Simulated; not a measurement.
**K2Se: convergence with smearing width**

Input of the first run (smearing width 0.3 eV); the others differ in this setting and in those tied to it:

File input.yaml:

```yaml
crystal:
  lattice:
    - [0.0, 3.838, 3.838]
    - [3.838, 0.0, 3.838]
    - [3.838, 3.838, 0.0]
  atoms:
    - { symbol: Se, position: [0.0, 0.0, 0.0] }
    - { symbol: K, position: [0.75, 0.75, 0.75] }
    - { symbol: K, position: [0.25, 0.25, 0.25] }
hamiltonian:
  xc: hse06
  pseudopotentials: { kind: paw }
kpoints:
  mp_grid: { grid: [3, 3, 3] }
scf:
  occupations: { method: gaussian, width: 0.3 }
output:
  forces: true
  stress: true
  eigenvalues: true
```

Potentials or basis: built-in PAW.

Launch:

```sh
$ dft run input.yaml --threads 2 --pin off --max-ram 5632MiB --backend cpu --events-out ev --progress --plain --runs-dir out
```

Hardware: 2 threads of Arm Neoverse V1, on a shared host.

| smearing width | energy less the tightest run, at zero smearing (meV/atom) | SCF cycles | CPU time (s) | peak memory (GiB) |
| --- | --- | --- | --- | --- |
| 0.3 eV | 0.00 | 14 | 20 | 0.75 |
| 0.2 eV | 0.00 | 14 | 20 | 0.75 |
| 0.15 eV | 0.00 | 14 | 20 | 0.75 |
| 0.1 eV | 0.00 | 14 | 20 | 0.75 |
| 0.05 eV | 0.00 | 14 | 20 | 0.75 |
| 0.025 eV | 0.00 | 14 | 20 | 0.75 |
| 0.01 eV | 0.00 | 14 | 20 | 0.75 |
| 0.005 eV | 0.00 | 14 | 19 | 0.75 |

Against the tightest run, the energy stays within 1 meV/atom from 0.3 eV on. The tightest run that finished is the yardstick and may itself not be fully converged.

Caveat, for the tightest run too: the k mesh is coarse (spacing up to 0.47 Å⁻¹), so the values aren't converged, least of all with exact exchange; odd divisions of the mesh miss points on the zone boundary, where band edges often lie, so the gap on the mesh can be too wide.
